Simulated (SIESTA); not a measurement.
Runs of SIESTA 5.4.2 on Ti2Sn. It takes space group P6_3/mmc (No. 194, hexagonal). The conventional cell has a = 4.653 Å, b = 4.653 Å, c = 5.700 Å, α = 90.00°, β = 90.00°, γ = 120.00°. Sn (site symmetry -6m2) is surrounded by 11 Ti at 2.69 to 3.04 Å. Ti (site symmetry -3m) is surrounded by 8 Ti at 2.85 to 3.04 Å and 6 Sn at 3.04 Å. Around Ti (site symmetry -6m2) lie 5 Sn at 2.69 to 2.85 Å and 6 Ti at 3.04 Å. 

| task | level | potentials or basis | k mesh | pressure (GPa) | V0 of scaled cells (Å³/atom) | B0 (GPa) |
| --- | --- | --- | --- | --- | --- | --- |
| band structure | PBEsol | PseudoDojo 0.4 standard (PBEsol files), DZP (energy shift 0.003 Ry; two zetas on semicore shells) | 7 × 7 × 5 | 0.4 | - | - |
| band structure | LDA | PseudoDojo 0.4 standard (LDA files), DZP (energy shift 0.003 Ry; two zetas on semicore shells) | 7 × 7 × 5 | (a) | - | - |
| equation of state | LDA | PseudoDojo 0.4 standard (LDA files), DZP (energy shift 0.003 Ry; two zetas on semicore shells) | 5 × 5 × 4 | - | (b) | 134 |
| equation of state | PBEsol | PseudoDojo 0.4 standard (PBEsol files), DZP (energy shift 0.003 Ry; two zetas on semicore shells) | 5 × 5 × 4 | - | 17.88 | 125 |

Alike in all rows: no spin polarisation; cell as given; smearing fermi-dirac 0.05 eV; grid cutoff 800 Ry; energy shift 0.003 Ry.

**Question.** Fill in the values left out.

**Answer.** (a) -3.6; (b) 17.32.

Caveats: the basis of atomic orbitals isn't converged, which shifts pressures, moduli and gaps; the cell was scaled at fixed shape and fractional positions, which overstates the stiffness of a crystal with free parameters, most of all of layers and chains (some runs).

Not every run made on this cell is shown here.

Wall-clock times with 6 atoms in the input: LDA band structure, 4.3 min; PBEsol band structure, 5.1 min; LDA equation of state, 21 min; PBEsol equation of state, 41 min. They ran on one thread of various Arm Neoverse and Intel Xeon processors. This isn't a like-for-like benchmark. The hosts were shared with other jobs.
